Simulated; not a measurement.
ZrSe3:

```xyz
8
Lattice="5.4109 0.0000 0.0000 0.0000 3.7488 0.0000 -1.2294 0.0000 9.3636" Properties=species:S:1:pos:R:3 pbc="T T T"
Zr    3.4459    2.8116    3.2211
Zr    0.7356    0.9372    6.1425
Se   -0.4156    2.8116    7.7812
Se    4.5971    0.9372    1.5825
Se    1.9280    2.8116    7.7344
Se    2.2535    0.9372    1.6293
Se    0.7395    2.8116    4.1762
Se    3.4420    0.9372    5.1875
```

- Program: an electronic-structure code
- Task: relaxation of cell and atoms
- Functional: BLYP
- Potentials or basis: built-in PAW
- Cutoff: 420 eV (not typed: the program's choice for these potentials)
- k mesh: 5 × 7 × 3
- Occupations: fermi-dirac, width 0.05 eV
- Spin: no spin polarisation

At the start: volume 23.74 Å³/atom.

**Question.** How do energy, volume and symmetry change on relaxing?

**Answer.** It ends after 21 steps and the volume is 36.85 Å³/atom (+55.2 %); space group P2_1/m (No. 11, to 0.05 Å).

Step by step:
```
step  energy change (eV)  largest force (eV/Å)  volume (Å³)
   1              0.0000                0.7325       189.94
   2             -0.3387                0.4850       217.31
   3             -0.4703                0.1338       221.25
   4             -0.5341                0.0365       228.51
   5             -0.5503                0.0550       235.78
   6             -0.5508                0.0174       237.04
   7             -0.5508                0.0031       237.27
   8             -0.5664                0.0044       237.27
   9             -0.5729                0.0070       243.23
  10             -0.5793                0.0320       253.00
  11             -0.5829                0.0524       263.04
  12             -0.5836                0.0185       266.77
  13             -0.5834                0.0122       268.67
  14             -0.5836                0.0050       268.10
  15             -0.5895                0.0050       268.10
  16             -0.5902                0.0016       271.18
  17             -0.5911                0.0186       281.15
  18             -0.5910                0.0340       290.22
  19             -0.5912                0.0176       292.09
  20             -0.5909                0.0057       294.82
  21             -0.5944                0.0056       294.82
```

Final structure:
```
Zr Se
1.0
     5.64823    0.00000    0.04585
     0.00000    3.86430    0.00000
    -1.20400    0.00000   13.49749
Zr Se
2 6
Direct
  0.72827 0.75000 0.38875
  0.27173 0.25000 0.61125
  0.08358 0.75000 0.73376
  0.91642 0.25000 0.26624
  0.50672 0.75000 0.73410
  0.49328 0.25000 0.26590
  0.24292 0.75000 0.46310
  0.75708 0.25000 0.53690
```

Caveat: the volume moved by over 15 %; the plane-wave basis is chosen anew once the cell has moved, so the energies of steps on either side of that aren't comparable; this functional lacks dispersion, which binds the layers, so the pressure and a relaxed spacing across them are unreliable, and here the layers came unbound; the PAW data sets come from PBE, with cores solved anew for the run's functional, which leaves a small shift of forces and pressure.

Cost: the BLYP cell relaxation behind this (8 atoms in its input) took 4.3 min of wall time on 4 threads of Arm Neoverse V1, with a peak memory of 1.1 GiB. Launch command: `dft run input.yaml --threads 4 --pin off --max-ram 11264MiB --backend cpu --events-out ev --progress --plain --runs-dir out`. The host was shared with other jobs. The program was a development build.
